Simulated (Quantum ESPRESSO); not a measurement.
BaO2 under changes of volume

One of the cells (16.328 Å³/atom); the others are scaled copies at fixed shape and fractional positions:

```
Ba O
1.0
    -1.90080    1.90080    3.38930
     1.90080   -1.90080    3.38930
     1.90080    1.90080   -3.38930
Ba O
1 2
Direct
  0.00000 0.00000 0.00000
  0.60930 0.60930 0.00000
  0.39070 0.39070 0.00000
```

- Program: Quantum ESPRESSO 7.5
- Functional: LDA
- Potentials or basis: GBRV 1.5 LDA
- Cutoff: 612 eV
- Density cutoff: 4898 eV
- k mesh: 10 × 10 × 10
- Occupations: fermi-dirac, width 0.05 eV
- Spin: no spin polarisation

| volume (Å³/atom) | energy over the lowest point (meV/atom) | pressure (GPa) | gap on the mesh (eV) |
| --- | --- | --- | --- |
| 15.348 | ? | ? | ? |
| 15.674 | 0.00 | 0.3 | 1.96 |
| 16.001 | 1.27 | -1.8 | 2.00 |
| 16.328 | 6.47 | -3.6 | 2.03 |
| 16.654 | 15.23 | -5.2 | 2.07 |
| 16.981 | 27.09 | -6.7 | 2.10 |
| 17.307 | 41.73 | -7.9 | 2.13 |

Question: What does the run at 15.348 Å³/atom give?

Answer: Energy over the lowest point 3.20 meV/atom; pressure 2.6 GPa; gap on the mesh 1.92 eV.

Worked out: A Birch-Murnaghan fit of order 3 (a polynomial in V^(-2/3)) to the other rows has its minimum at 15.74 Å³/atom with B0 = V·E''(V) = 103 GPa and B' = 4.6 at fixed shape and positions, which overstates the stiffness. It gives 3.19 meV/atom at 15.348 Å³/atom, against the run's 3.20, and -dE/dV = 2.7 GPa, against 2.6. 

Energies are extrapolated to zero smearing.

Caveats: spin-orbit coupling is left out, which moves the levels of the heavy elements.

A mesh can miss the band edges.

Run times: 7 timed runs behind this (LDA single point; inputs of 3 atoms) took 25 to 26 s of wall time each (median 26 s), on 2 MPI ranks of Arm Neoverse V2. Launch command: `OMP_NUM_THREADS=1 mpirun -n 2 pw.x -nk 2 -in pw.in > pw.out`. The hosts were shared, so the times are rough.
